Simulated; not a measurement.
ZnPt: changes ranked by their effect on the pressure

```yaml
crystal:
  lattice:
    - [2.86400, 0.00000, 0.00000]
    - [0.00000, 2.86400, 0.00000]
    - [0.00000, 0.00000, 3.51000]
  atoms:
    - { symbol: Zn, position: [0.50000, 0.50000, 0.50000] }
    - { symbol: Pt, position: [0.00000, 0.00000, 0.00000] }
```

Atoms are numbered in the order listed.

Conventional cell: a = 2.864 Å, b = 2.864 Å, c = 3.510 Å, α = 90.00°, β = 90.00°, γ = 90.00°. Around Zn (atom 1) lie 8 Pt at 2.68 Å and 4 Zn at 2.86 Å. Pt (atom 2) has 8 Zn at 2.68 Å and 4 Pt at 2.86 Å as nearest neighbours.

The cell is COD entry 1522602, as deposited and not checked against the literature; nothing was relaxed.

Theory: DFT, PBE, all-electron LAPW, scalar-relativistic.

Sampling and basis: a Γ-centred 11×11×9 k mesh, Fermi–Dirac smearing of 0.05 eV, basis error target 0.25 meV/atom, no spin polarisation.

Spin–orbit coupling is off unless a change turns it on.

In this reference run the pressure is 2.5 GPa (positive in compression). Each change below is made alone, on the same k mesh, with fractional coordinates held unless an atom is moved; x, y and z are the Cartesian axes.

(1) One change shifts the pressure by -13.5 GPa. Which?
A. functional pbesol
B. volume scaled by 0.98
C. functional lda
D. no relativity
E. volume scaled by 1.02
F. spin-orbit coupling on

## Answers

(1) C. The others give: functional pbesol, -8.4 GPa; volume scaled by 1.02, -3.5 GPa; volume scaled by 0.98, +4.0 GPa; spin-orbit coupling on, -0.2 GPa; no relativity, +17.7 GPa.

Cost: 7 timed runs behind this (inputs of 2 atoms) took 43 s to 12 min of wall time each (median 55 s), on one thread of Arm Neoverse V1 (where recorded). Launch command: `dft run input.yaml --threads 1 --pin off --max-ram 2048MiB --backend cpu --events-out ev --progress --plain --runs-dir out`. Some hosts were shared, so the times are rough. The program was a development build.
